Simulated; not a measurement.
# SrMn2As2 (P-3m1): equation of state

The task here is to estimate one member of a computed series from the others.

Program: an electronic-structure code. Level of theory: DFT PBE, scalar-relativistic, plane waves, PAW. These are calculated values, not measurements.

Spin polarisation is switched off on purpose; where the compound carries moments, volume, stiffness and gap are then not the real material's.

### Starting point

The structure is trigonal, space group P-3m1 (No. 164). The conventional cell has a = 3.883 Å, b = 3.883 Å, c = 7.450 Å, α = 90.00°, β = 90.00°, γ = 120.00°. Around Sr (site symmetry -3m) lie 6 As at 3.07 Å. Around Mn (site symmetry 3m) lie 4 As at 2.27 to 2.45 Å and 3 Mn at 2.58 Å. Around As (site symmetry 3m) lie 4 Mn at 2.27 to 2.45 Å and 3 Sr at 3.07 Å.

Structure file:

```
CELL_PARAMETERS angstrom
3.88273 0.00000 0.00000
-1.94137 3.36254 0.00000
0.00000 0.00000 7.44961
ATOMIC_POSITIONS crystal
Sr 0.00000 0.00000 0.00000
Mn 0.66667 0.33333 0.41405
Mn 0.33333 0.66667 0.58595
As 0.66667 0.33333 0.71822
As 0.33333 0.66667 0.28178
```

This cell comes from an earlier session at PBE: 19.452 Å³/atom at 0.01 GPa, on a 12×12×6 mesh.

Volume factors to run: 0.980, 1.020, 0.960, 1.040.

The first run:

Contents of input.yaml:

```yaml
crystal:
  lattice:
    - [3.8566723509, 0.0, 0.0]
    - [-1.9283361755, 3.33997623, 0.0]
    - [0.0, 0.0, 7.399610494]
  atoms:
    - { symbol: Sr, position: [0.0, 0.0, 0.0] }
    - { symbol: Mn, position: [0.6666666667, 0.3333333333, 0.4140466994] }
    - { symbol: Mn, position: [0.3333333333, 0.6666666667, 0.5859533006] }
    - { symbol: As, position: [0.6666666667, 0.3333333333, 0.71821638] }
    - { symbol: As, position: [0.3333333333, 0.6666666667, 0.28178362] }
basis:
  ecutwfc: 420
  ecutrho_ratio: 4
kpoints:
  mp_grid: { grid: [12, 12, 6] }
hamiltonian:
  xc: pbe
scf:
  occupations: { method: gaussian, width: 0.05 }
output:
  forces: true
  stress: true
  eigenvalues: true
relax:
  f_tol: 0.01
  max_steps: 40
  cell: { stress_tol: 0.1, fix: [volume] }
```

On the command line:

```
dft run input.yaml --threads 1 --pin off --max-ram 2560MiB --backend cpu --events-out ev --progress --plain --runs-dir out
```

Among the steps run: Volume × 0.980; Scaling the volume by 1.020; Scaling the volume by 0.960; Scaling the volume by 1.040.

One table of the session follows, with a row left open; its other results are not shown here.

It belongs to the step «The fit». 

| volume (Å³/atom) | energy (meV/atom) | pressure (GPa) |
| --- | --- | --- |
| 18.674 | 8.78 | 3.75 |
| 19.063 | ? | ? |
| 19.452 | 0.00 | 0.01 |
| 19.841 | 1.96 | -1.60 |
| 20.230 | 7.64 | -3.01 |

**Question.** Estimate the row for volume (Å³/atom) = 19.063.

Worked estimate for «energy (meV/atom)». A straight line through the neighbours (18.674, 8.78) and (19.452, 0.00) gives 8.78 + (0.00 − 8.78) × (19.063 − 18.674) / (19.452 − 18.674) = 4.39; a parabola fitted to 3 rows on both sides gives 2.27.

**Answer.** energy (meV/atom): 2.15; pressure (GPa): 1.80. In «energy (meV/atom)» the line misses by +2.24 and the parabola by +0.12.

Run times: 5 of the runs behind this (inputs of 5 atoms) needed 84 s to 2.8 min of wall time each (median 2.3 min), on one thread of Intel Xeon at 2.7 GHz. The hosts were shared, and the program was a development build.
